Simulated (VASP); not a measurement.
# HgS (F-43m) in VASP: further runs, part 2 of 2

VASP 6.6.1. Earlier steps stand in the parts before.

### Step 3. Relaxation of cell and atoms, BLYP+D4

Input file INCAR:

```
  PREC = Accurate
  ENCUT = 600
  EDIFF = 1E-6
  ISMEAR = -1
  SIGMA = 0.05
  LREAL = False
  LASPH = True
  NELM = 100
  ALGO = Fast
  ISIF = 3
  LWAVE = False
  LCHARG = False
  GGA = B5
  ALDAX = 1.0
  AGGAX = 1.0
  AGGAC = 1.0
  ALDAC = 0.0
  IVDW = 13
  VDW_S6 = 1.0
  VDW_S8 = 2.34076671
  VDW_A1 = 0.44488865
  VDW_A2 = 4.0933009
  IBRION = 2
  NSW = 60
  EDIFFG = -0.01
```

Input file KPOINTS:

```
Automatic mesh
0
Gamma
  8 8 8
```

Input file POSCAR:

```
HgS
1.0
    0.0000000000      2.9258500000      2.9258500000
    2.9258500000      0.0000000000      2.9258500000
    2.9258500000      2.9258500000      0.0000000000
Hg S
1 1
Direct
    0.0000000000      0.0000000000      0.0000000000
    0.7500000000      0.7500000000      0.7500000000
```

Potentials or basis: VASP PAW PBE potentials, release 64 (Hg, S).

Run with:

```bash
cat potpaw_PBE.64/Hg/POTCAR potpaw_PBE.64/S/POTCAR > POTCAR
mpirun -np 1 vasp_std > vasp.out
```

OUTCAR:

```text
PREC = Accurate
   ENCUT = 600
   EDIFF = 1E-6
   ISMEAR = -1
   LREAL = False
   LASPH = True
   NELM = 100
   ISIF = 3
   GGA = B5
   IVDW = 13
   IBRION = 2
   NSW = 60
   EDIFFG = -0.01

 ion  position               nearest neighbor table
   1  0.000  0.000  0.000-   2 2.53   2 2.53   2 2.53   2 2.53
   2  0.750  0.750  0.750-   1 2.53   1 2.53   1 2.53   1 2.53

  LATTYP: Found a face centered cubic cell.
 ALAT       =     5.8517000000

  Lattice vectors:

 A1 = (   0.0000000000,   2.9258500000,   2.9258500000)
 A2 = (   2.9258500000,   0.0000000000,   2.9258500000)
 A3 = (   2.9258500000,   2.9258500000,   0.0000000000)

Analysis of symmetry for initial positions (statically):
=====================================================================
 Subroutine PRICEL returns:
 Original cell was already a primitive cell.

 Routine SETGRP: Setting up the symmetry group for a
 face centered cubic supercell.

 Subroutine GETGRP returns: Found 24 space group operations
 (whereof 24 operations were pure point group operations)
 out of a pool of 48 trial point group operations.

The static configuration has the point symmetry T_d .

Analysis of symmetry for dynamics (positions and initial velocities):
=====================================================================
 Subroutine PRICEL returns:
 Original cell was already a primitive cell.

 Routine SETGRP: Setting up the symmetry group for a
 face centered cubic supercell.

 Subroutine GETGRP returns: Found 24 space group operations
 (whereof 24 operations were pure point group operations)
 out of a pool of 48 trial point group operations.

The dynamic configuration has the point symmetry T_d .

 Subroutine INISYM returns: Found 24 space group operations
 (whereof 24 operations are pure point group operations),
 and found     1 'primitive' translations

----------------------------------------------------------------------------------------

                                     Primitive cell

  volume of cell :      50.0941

  direct lattice vectors                    reciprocal lattice vectors
     0.000000000  2.925850000  2.925850000    -0.170890510  0.170890510  0.170890510
     2.925850000  0.000000000  2.925850000     0.170890510 -0.170890510  0.170890510
     2.925850000  2.925850000  0.000000000     0.170890510  0.170890510 -0.170890510

  length of vectors
     4.137776751  4.137776751  4.137776751     0.295991047  0.295991047  0.295991047

  position of ions in fractional coordinates (direct lattice)
     0.000000000  0.000000000  0.000000000
     0.750000000  0.750000000  0.750000000

  ion indices of the primitive-cell ions
   primitive index   ion index
                 1           1
                 2           2

----------------------------------------------------------------------------------------

 KPOINTS: Automatic mesh

Automatic generation of k-mesh.
 Grid dimensions read from file:
 generate k-points for:    8    8    8

 Generating k-lattice:

  Cartesian coordinates                     Fractional coordinates (reciprocal lattice)
    -0.021361314  0.021361314  0.021361314     0.125000000  0.000000000  0.000000000
     0.021361314 -0.021361314  0.021361314     0.000000000  0.125000000  0.000000000
     0.021361314  0.021361314 -0.021361314     0.000000000  0.000000000  0.125000000

  Length of vectors
     0.036998881  0.036998881  0.036998881

  Shift w.r.t. Gamma in fractional coordinates (k-lattice)
     0.000000000  0.000000000  0.000000000

 Subroutine IBZKPT returns following result:
 ===========================================

 Found     29 irreducible k-points:

 Following reciprocal coordinates:
            Coordinates               Weight
  0.000000  0.000000  0.000000      1.000000
  0.125000  0.000000  0.000000      8.000000
  0.250000  0.000000  0.000000      8.000000
  0.375000  0.000000  0.000000      8.000000
  0.500000  0.000000  0.000000      4.000000
  0.125000  0.125000  0.000000      6.000000
[... 16 lines left out ...]
  0.500000  0.250000  0.125000     48.000000
 -0.375000  0.250000  0.125000     24.000000
 [... further k-points ...]
   k-points           NKPTS =     29   k-points in BZ     NKDIM =     29   number of bands    NBANDS=     13
   number of dos      NEDOS =    301   number of ions     NIONS =      2
   total plane-waves  NPLWV =  46656
   dimension x,y,z NGX =    36 NGY =   36 NGZ =   36
   dimension x,y,z NGXF=    72 NGYF=   72 NGZF=   72
   ions per type =               1   1
   NGX,Y,Z   is equivalent  to a cutoff of  14.46, 14.46, 14.46 a.u.
   NGXF,Y,Z  is equivalent  to a cutoff of  28.93, 28.93, 28.93 a.u.
 SYSTEM =  unknown system
   PREC   = accura    normal or accurate (medium, high low for compatibility)
   ISTART =      0    job   : 0-new  1-cont  2-samecut
   ICHARG =      2    charge: 1-file 2-atom 10-const
   ISPIN  =      1    spin polarized calculation?
   LNONCOLLINEAR =      F non collinear calculations
   LSORBIT =      F    spin-orbit coupling
   LASPH  =      T    aspherical Exc in radial PAW
   ENCUT  =  600.0 eV  44.10 Ry    6.64 a.u.   8.26  8.26  8.26*2*pi/ulx,y,z
   NELM   =    100;   NELMIN=  2; NELMDL= -5     # of ELM steps
   EDIFF  = 0.1E-05   stopping-criterion for ELM
   LREAL  =      F    real-space projection
   EDIFFG = -.1E-01   stopping-criterion for IOM
   NSW    =     60    number of steps for IOM
   IBRION =      2    ionic relax: 0-MD 1-quasi-New 2-CG
   NFREE  =      1    steps in history (QN), initial steepest desc. (CG)
   ISIF   =      3    stress and relaxation
   ISYM   =      2    0-nonsym 1-usesym 2-fastsym
   POTIM  = 0.5000    time-step for ionic-motion
   TEBEG  =    0.0;   TEEND  =   0.0 temperature during run
   PSTRESS=    0.0 pullay stress
   NELECT =      18.0000    total number of electrons
   NUPDOWN=      -1.0000    fix difference up-down
   EMIN   =  10.00;   EMAX   =-10.00  energy-range for DOS
   EFERMI =   0.00;   METHOD = LEGACY
   ISMEAR =    -1;   SIGMA  =   0.05  broadening in eV -4-tet -1-fermi 0-gaus
   EFERMI_NEDOS =   21; number of points for ismear=-14 and -15
   IALGO  =     68    algorithm
   IMIX   =      4    mixing-type and parameters
     AMIX     =   0.40;   BMIX     =  1.00
     AMIX_MAG =   1.60;   BMIX_MAG =  1.00
  volume/ion in A,a.u.               =      25.05       169.03
  Fermi-wavevector in a.u.,A,eV,Ry     =   1.163868  2.199391 18.430288  1.354588
  Thomas-Fermi vector in A             =   2.300412
   LORBIT       =      0    0 simple, 1 ext, 2 COOP (PROOUT), +10 PAW based schemes
   GGA     = B5    functional components
   LHFCALC =     F    Hartree Fock is set to
   AEXX    =    0.0000 exact exchange contribution
   IVDW    =    13    specifies the selected vdW correction
   LEPSILON=     F    determine dielectric tensor
   LRPA    =     F    only Hartree local field effects (RPA)
 conjugate gradient relaxation of ions
 non-spin polarized calculation
 RMM-DIIS sequential band-by-band and
  energy-cutoff  :      600.00
  volume of cell :       50.09
 maximum number of plane-waves:      1700
 NGX is ok and might be reduce to    36
   NGX = 17   NGY = 17   NGZ = 17

--------------------------------------- Ionic step        1  -------------------------------------------

 number of electron      18.0000000 magnetization

 Free energy of the ion-electron system (eV)
  ---------------------------------------------------
  ext. energy  EPLUGINS =         0.00000000
  ---------------------------------------------------
  free energy    TOTEN  =        -3.45644190 eV

  energy without entropy =       -3.45582087  energy(sigma->0) =       -3.45613138

------------------------ aborting loop because EDIFF is reached ----------------------------------------

  DFT-D4 for vdW energy calculation

  Edisp (eV):   -1.24805
[... 71 lines left out ...]
--------------------------------------- Ionic step        3  -------------------------------------------

 number of electron      18.0000001 magnetization

 Free energy of the ion-electron system (eV)
  ---------------------------------------------------
  ext. energy  EPLUGINS =         0.00000000
  ---------------------------------------------------
  free energy    TOTEN  =        -3.60274957 eV

  energy without entropy =       -3.60207245  energy(sigma->0) =       -3.60241101

 E-fermi :   1.8819     XC(G=0):  -8.4990

 val. band max:        1.8158477863   @ k =   0.0000   0.0000   0.0000
 cond. band min:       2.5257687597   @ k =   0.1250   0.0000   0.0000
 fundamental gap:      0.7099209734
 Fermi energy:         1.8818977827

 k-point     1 :       0.0000    0.0000    0.0000
  band No.  band energies     occupation
      1     -10.9360      2.00000
      2      -4.8629      2.00000
      3      -4.8629      2.00000
      4      -4.8629      2.00000
      5      -4.1006      2.00000
      6      -4.1006      2.00000
      7       1.2241      2.00000
      8       1.8158      1.57870
      9       1.8158      1.57870
     10       1.8158      1.57870
     11       7.9636      0.00000
     12       7.9636      0.00000
     13       7.9636      0.00000
[... 354 lines left out ...]
  band No.  band energies     occupation
      1     -10.4053      2.00000
      2      -4.6325      2.00000
      3      -4.5707      2.00000
      4      -4.1512      2.00000
      5      -4.0722      2.00000
      6      -3.6855      2.00000
      7      -2.9340      2.00000
      8      -0.2010      2.00000
      9       0.5284      2.00000
     10       4.6132      0.00000
     11       7.5973      0.00000
     12       8.4188      0.00000
     13       9.8030      0.00000

 [... further k-points ...]

------------------------ aborting loop because EDIFF is reached ----------------------------------------

  DFT-D4 for vdW energy calculation

  Edisp (eV):   -1.15032
[... 25 lines left out ...]
  FREE ENERGIE OF THE ION-ELECTRON SYSTEM (eV)
  ---------------------------------------------------
  free  energy   TOTEN  =        -4.7530661096 eV

  energy  without entropy=       -4.7523889937  energy(sigma->0) =       -4.75272755

 reached required accuracy - stopping structural energy minimisation
```

CONTCAR:

```text
HgS
   1.00000000000000
     0.0000000000000000    2.9967290557252171    2.9967290557252171
     2.9967290557252171    0.0000000000000000    2.9967290557252171
     2.9967290557252171    2.9967290557252171   -0.0000000000000000
  Hg              S
     1     1
Direct
     0.0000000000000000    0.0000000000000000    0.0000000000000000
     0.7500000000000000    0.7500000000000000    0.7500000000000000

  0.00000000E+00  0.00000000E+00  0.00000000E+00
  0.00000000E+00  0.00000000E+00  0.00000000E+00
```

It took 3.1 min on 1 thread of AMD EPYC 7R43 (Zen 3), shared host; peak memory 0.18 GiB.

What came out:

- Free energy: -4.7531 eV
- Relaxed volume: 26.91 Å³/atom
- Relaxed cell: a = 4.238 Å, b = 4.238 Å, c = 4.238 Å, α = 60.00°, β = 60.00°, γ = 60.00°
- Space group after relaxing (to 0.05 Å): F-43m (No. 216)
- Energy gained by relaxing: 24.3 meV/atom
- Ionic steps: 3
- Pressure after relaxing: 0.0 GPa
- Band gap on the k mesh: none (metal or under the smearing width)
- Dispersion energy per atom: -0.575 eV

Step by step:
| step | energy change (eV) | largest force (eV/Å) | pressure (GPa) | volume (Å³) |
| --- | --- | --- | --- | --- |
| 1 | 0.0000 | 0.0000 | 4.48 | 50.09 |
| 2 | -0.0421 | 0.0000 | -1.33 | 55.34 |
| 3 | -0.0486 | 0.0000 | -0.01 | 53.82 |

Final structure:
```
CELL_PARAMETERS angstrom
0.00000 2.99673 2.99673
2.99673 0.00000 2.99673
2.99673 2.99673 0.00000
ATOMIC_POSITIONS crystal
Hg 0.00000 0.00000 0.00000
S 0.75000 0.75000 0.75000
```

Caveat: the PAW data sets were made with another functional, which shifts forces and pressure a little; pairwise dispersion overbinds metals, which lowers pressure and volume.

### Step 4. For comparison

An earlier run on the cell as given: functional PBEsol; potentials or basis VASP PAW PBE potentials, release 64 (Hg, S); cutoff 520 eV; k mesh 8 × 8 × 8; occupations fermi-dirac, width 0.05 eV; no spin polarisation.

- Pressure: 1.2 GPa
- Band gap on the k mesh: none (metal or under the smearing width)

### Step 5. The runs side by side

| task | level | cell | cutoff (eV) | ladder | gap on the mesh (eV) | pressure (GPa) | relaxed volume (Å³/atom) |
| --- | --- | --- | --- | --- | --- | --- | --- |
| relaxation of cell and atoms | BLYP+D3(BJ) | relaxed | 600 | - | none | 0.0 | 26.60 |
| relaxation of cell and atoms | BLYP+D4 | relaxed | 600 | - | none | 0.0 | 26.91 |
| single point | PBEsol | as given | 520 | free | none | 1.2 | - |

Alike in all rows: potentials or basis VASP PAW PBE potentials, release 64 (Hg, S); no spin polarisation; k mesh 8 × 8 × 8; smearing fermi-dirac 0.05 eV.

Caveats: the PAW data sets were made with another functional, which shifts forces and pressure a little; pairwise dispersion overbinds metals, which lowers pressure and volume (some runs).

Total energies depend on the potentials used, so only differences within one code and one set of settings carry meaning.
